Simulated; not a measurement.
All cells below were computed with PBE (plane-wave PAW, no spin polarisation, atoms fixed as given).

Task: Which of them gave these results: gap on the mesh 3.12 eV, pressure -0.9 GPa, largest force 0.75 eV/Å, largest positive Bader charge +1.99 e?
A.
RuCl3 (420 eV, 7×7×6 mesh on the cell that ran, as a rule the primitive one, fermi-dirac 0.1 eV)
Space group P6_3/mcm (No. 193). a = 6.121 Å, b = 6.121 Å, c = 5.650 Å, α = 90.00°, β = 90.00°, γ = 120.00°
| atom | site | symmetry | x | y | z |
| --- | --- | --- | --- | --- | --- |
| Cl | 6g | m2m | 0.3100 | 0.0000 | 0.2500 |
| Ru | 2b | -3.m | 0.0000 | 0.0000 | 0.0000 |
B.
LaIO (420 eV, 6×6×3 mesh on the cell that ran, as a rule the primitive one, fermi-dirac 0.1 eV)
```
La O I
1.0
     4.16926    0.00000    0.00000
     0.00000    4.16926    0.00000
     0.00000    0.00000    9.18163
La O I
2 2 2
Direct
  0.00000 0.50000 0.13500
  0.50000 0.00000 0.86500
  0.00000 0.00000 0.00000
  0.50000 0.50000 0.00000
  0.00000 0.50000 0.66000
  0.50000 0.00000 0.34000
```
C.
LuBi2ClO4 (420 eV, 7×7×3 mesh on the cell that ran, as a rule the primitive one, fermi-dirac 0.1 eV)
Space group P4/mmm (No. 123). a = 3.839 Å, b = 3.839 Å, c = 8.893 Å, α = 90.00°, β = 90.00°, γ = 90.00°
```tsv
atom	site	symmetry	x	y	z
Cl	1b	4/mmm	0.0000	0.0000	0.5000
Lu	1a	4/mmm	0.0000	0.0000	0.0000
O	4i	2mm.	0.5000	0.0000	0.8480
Bi	2h	4mm	0.5000	0.5000	0.7193
```

Result: B. The others gave LuBi2ClO4: gap 1.36 eV, 2.3 GPa; RuCl3: no gap, 1.0 GPa.

Origins: LuBi2ClO4, a database entry at a rescaled volume; RuCl3, a database entry at a rescaled volume; LaIO, a database entry at a rescaled volume. Caveats for one or more cells: no spin-orbit coupling, which can shift this gap by tenths of an eV; many states at the Fermi level without spin polarisation, so a magnetic state may lie lower; correlation that this level lacks may open a gap in such a compound.

Run times: 3 timed runs behind this (inputs of 6 to 8 atoms) needed 58 to 71 s of wall time each, on one thread of Intel Xeon Platinum 8488C (Sapphire Rapids), where recorded. Launch command of the longest: `dft run input.yaml --threads 1 --pin off --max-ram 2560MiB --backend cpu --events-out ev --progress --plain --runs-dir out`. Some hosts were shared with other jobs. The program was a development build.
